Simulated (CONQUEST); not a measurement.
## Sc2BC2 under changes of volume

One of the cells (11.807 Å³/atom); the others are scaled copies at fixed shape and fractional positions:

```
Sc C B
1.0
     3.32590    0.00000    0.00000
     0.00000    3.32590    0.00000
     0.00000    0.00000   10.67410
Sc C B
4 4 2
Direct
  0.00000 0.00000 0.65241
  0.50000 0.50000 0.15241
  0.00000 0.00000 0.34759
  0.50000 0.50000 0.84759
  0.00000 0.00000 0.86184
  0.50000 0.50000 0.36184
  0.00000 0.00000 0.13816
  0.50000 0.50000 0.63816
  0.00000 0.00000 0.00000
  0.50000 0.50000 0.50000
```

- Program: CONQUEST 1.3
- Functional: PW91
- Potentials or basis: PseudoDojo NC PBE, SZ, grid of 32 × 32 × 96 points
- k mesh: 7 × 7 × 2
- Occupations: methfessel-paxton of order 1, width 0.1 eV
- Spin: no spin polarisation

```tsv
volume (Å³/atom)	energy over the lowest point (meV/atom)	pressure (GPa)	largest force (eV/Å)
11.099	49.54	17.5	3.605
11.335	27.20	12.7	3.344
11.571	11.93	8.0	3.085
11.807	3.08	4.0	2.835
12.043	0.00	0.4	2.607
12.280	1.68	-2.6	2.394
12.516	?	?	?
```

Problem. What does the run at 12.516 Å³/atom give?

Solution. Energy over the lowest point 7.81 meV/atom; pressure -5.8 GPa; largest force 2.202 eV/Å.

Worked out: A Birch-Murnaghan fit of order 3 (a polynomial in V^(-2/3)) to the other rows has its minimum at 12.07 Å³/atom with B0 = V·E''(V) = 169 GPa and B' = 5.4 at fixed shape and positions, which overstates the stiffness. It gives 7.86 meV/atom at 12.516 Å³/atom, against the run's 7.81, and -dE/dV = -5.5 GPa, against -5.8.

Caveats: the potentials were made for another functional, which shifts forces and pressure; the atomic basis is small; the basis of atomic orbitals isn't converged, which shifts pressures, moduli and gaps.

Run times: 6 timed runs behind this (PW91 equation of state) took 36 to 44 s of wall time each (median 39 s), on one thread of Intel Xeon Platinum 8488C (Sapphire Rapids). Launch command: `OMP_NUM_THREADS=1 Conquest`. The hosts were shared with other jobs.
